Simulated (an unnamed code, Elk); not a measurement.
# W by two all-electron programs

```
CELL_PARAMETERS angstrom
-1.59730 1.59730 1.59730
1.59730 -1.59730 1.59730
1.59730 1.59730 -1.59730
ATOMIC_POSITIONS crystal
W 0.00000 0.00000 0.00000
```

Conventional cell: a = 3.195 Å, b = 3.195 Å, c = 3.195 Å, α = 90.00°, β = 90.00°, γ = 90.00°. Around W (atom 1) lie 8 W at 2.77 Å.

Structure: COD 9006499, as refined from experiment and not relaxed. It was measured hot, at 2171 K.

Spin–orbit coupling is left out, though it moves levels of the heavy atoms by tenths of an eV or more.

Methods: DFT, PBE, all-electron LAPW, scalar-relativistic (unnamed code); DFT, PBE, all-electron APW+lo, Dirac cores, scalar-relativistic bands (Elk 11.2.3 with local patches).

For LAPW: a Γ-centred 14×14×14 k mesh, Fermi–Dirac smearing of 0.03 eV, basis error target 1 meV/atom, no spin polarisation. Elk uses a Γ-centred 13×13×13 k mesh, Fermi–Dirac smearing of 0.0816 eV, R·Kmax = 8 on the mean sphere radius, lmax = 10.

Levels are in eV from the Fermi level of each run, named by the unnamed code's filling and matched by band index.

(1) Give the gap or its absence and band levels at some symmetry points as each program finds them.

(2) How closely do the listed levels (all under 8 eV) agree, and where least?

## Answers

(1) Gap: none: bands cross the Fermi level, a metal.
| quantity | unnamed code | Elk | difference |
| --- | --- | --- | --- |
| highest filled level at H (0.500, -0.500, 0.500) | -5.707 | -5.644 | +0.063 |
| lowest empty level at H (0.500, -0.500, 0.500) | 4.858 | 4.955 | +0.097 |
| highest filled level at N (0.000, 0.000, 0.500) | -3.537 | -3.462 | +0.075 |
| lowest empty level at N (0.000, 0.000, 0.500) | 0.508 | 0.572 | +0.064 |
| third empty level at N (0.000, 0.000, 0.500) | 2.917 | 3.005 | +0.088 |
| third level below zero at Γ (0.000, 0.000, 0.000) | -1.291 | -1.215 | +0.076 |
| lowest empty level at Γ (0.000, 0.000, 0.000) | 2.090 | 2.161 | +0.071 |

(2) On average within 76 meV; the largest difference is 97 meV, for the lowest empty level at H (0.500, -0.500, 0.500). Mesh, smearing or basis can differ between the runs, so the differences give a measure of numerical error and don't rank the programs.

Wall time: unnamed code, 15 s, on one thread (processor not recorded). Time covers all that its run computed. The unnamed code was a development build.
